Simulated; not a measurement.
Runs of the program on BP. Symmetry: F-43m, No. 216, cubic system. The conventional cell has a = 4.538 Å, b = 4.538 Å, c = 4.538 Å, α = 90.00°, β = 90.00°, γ = 90.00°. P (site symmetry -43m) is surrounded by 4 B at 1.97 Å. B (site symmetry -43m) has 4 P at 1.97 Å as nearest neighbours.

| task | level | potentials or basis | cell | k mesh | cutoff (eV) | smearing | basis error allowed | mesh quality | gap on the mesh (eV) | pressure (GPa) | relaxed volume (Å³/atom) |
| --- | --- | --- | --- | --- | --- | --- | --- | --- | --- | --- | --- |
| band structure | r2SCAN | all-electron LAPW, scalar-relativistic | as given | 10 × 10 × 10 | 281 | fermi-dirac 0.05 eV | 0.001 eV/atom | not flagged | 1.42 | -0.2 | - |
| relaxation of cell and atoms | revPBE | all-electron LAPW, scalar-relativistic | relaxed | 10 × 10 × 10 | - | fermi-dirac 0.05 eV | 0.001 eV/atom | not flagged | 1.29 | 0.0 | 11.91 |
| relaxation of cell and atoms | PBEsol+D3(BJ) | all-electron LAPW, scalar-relativistic | relaxed | 10 × 10 × 10 | - | fermi-dirac 0.05 eV | 0.001 eV/atom | not flagged | 1.09 | 0.0 | 11.30 |
| relaxation of cell and atoms | PBE+D3(BJ) | all-electron LAPW, scalar-relativistic | relaxed | 10 × 10 × 10 | - | fermi-dirac 0.05 eV | 0.001 eV/atom | not flagged | (b) | 0.0 | (a) |
| Born charges and dielectric tensor | LDA | all-electron PAW datasets made for the crystal | as given | 10 × 10 × 10 | 310 | fixed | - | not flagged | 1.19 | - | - |
| band structure | PBEsol | all-electron PAW datasets made for the crystal | as given | 10 × 10 × 10 | 280 | fermi-dirac 0.05 eV | - | not flagged | 1.14 | -2.0 | - |
| single point | PBE | all-electron LAPW, scalar-relativistic | as given | 5 × 5 × 5 | 253 | fermi-dirac 0.02 eV | 0.002 eV/atom | coarse | 1.24 | 1.5 | - |
| relaxation of cell and atoms | LDA | all-electron LAPW, scalar-relativistic | relaxed | 10 × 10 × 10 | - | fermi-dirac 0.05 eV | 0.001 eV/atom | not flagged | 1.15 | 0.0 | 11.32 |
| relaxation of cell and atoms | RPBE+D3(BJ) | all-electron LAPW, scalar-relativistic | relaxed | 10 × 10 × 10 | - | fermi-dirac 0.05 eV | 0.001 eV/atom | not flagged | 1.12 | 0.0 | 10.60 |
| band structure | BLYP | all-electron LAPW, scalar-relativistic | as given | 10 × 10 × 10 | 283 | fermi-dirac 0.05 eV | 0.001 eV/atom | not flagged | 1.51 | 6.1 | - |
| single point | HSE06 | all-electron PAW datasets made for the crystal | as given | 6 × 6 × 6 | 310 | fermi-dirac 0.05 eV | - | not flagged | 2.07 | - | - |

Alike in all rows: no spin polarisation.

Problem. Estimate the missing entries.

Solution. (a) 11.44; (b) 1.22.

Caveats: some runs use coarse meshes; the program warned that the printed levels may be off, so bands, gaps and densities of states are rough (some runs); an odd mesh through Γ misses points on the zone boundary, where band edges often lie (some runs).

Not every run made on this cell is shown here.

Timing: 11 timed runs behind this (inputs of 2 atoms) took 1.4 to 97 s of wall time each (median 13 s), on one thread of various Arm Neoverse and Intel Xeon processors. Of these: PBE single point, 1.4 s; BLYP band structure, 8.1 s; PBEsol+D3(BJ) cell relaxation, 12 s; revPBE cell relaxation, 13 s; LDA cell relaxation, 36 s; HSE06 single point, 56 s. Launch command: `dft run input.yaml --threads 1 --pin off --max-ram 3072MiB --backend cpu --events-out ev --progress --plain --runs-dir out`. Each time covers all that its run computed. The hosts were shared, so the times are rough. The program was a development build.
